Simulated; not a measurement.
## Li2O: the effect of functional

Crystal: Li2O.

```
CELL_PARAMETERS angstrom
0.00000 2.31124 2.31124
2.31124 0.00000 2.31124
2.31124 2.31124 0.00000
ATOMIC_POSITIONS crystal
O 0.00000 0.00000 0.00000
Li 0.25000 0.25000 0.25000
Li 0.75000 0.75000 0.75000
```

The cell comes from a database or a generator and needn't be the stable form of this composition.

The cell isn't the ideal one: volume scaled by 0.98.

Alike in all runs:

| Item | Value |
| --- | --- |
| Program | unnamed code |
| Task | single point |
| Potentials or basis | all-electron LAPW, scalar-relativistic |
| Basis error allowed | 0.002 eV/atom |
| k mesh | 10 × 10 × 10 |
| Occupations | fermi-dirac, width 0.05 eV |
| Spin | no spin polarisation |

Q: One run gave: gap on the mesh 4.83 eV; pressure -2.3 GPa. Which functional did it use?
A. r2SCAN
B. LDA
C. PBEsol

A: C.

```csv
functional,cutoff,gap on the mesh (eV),pressure (GPa)
LDA,256 eV (chosen from the basis error),4.81,-6.7
PBEsol,256 eV (chosen from the basis error),4.83,-2.3
r2SCAN,257 eV (chosen from the basis error),5.70,-2.6
```

A k mesh can miss the band edges.

Wall times with 3 atoms in the input: PBEsol single point, 1.3 s; LDA single point, 1.3 s; r2SCAN single point, 1.6 s. They ran on 2 threads of Intel Xeon 6975P-C (Granite Rapids). The times give a sense of scale, and aren't a controlled comparison. The hosts were shared, and the program was a development build.
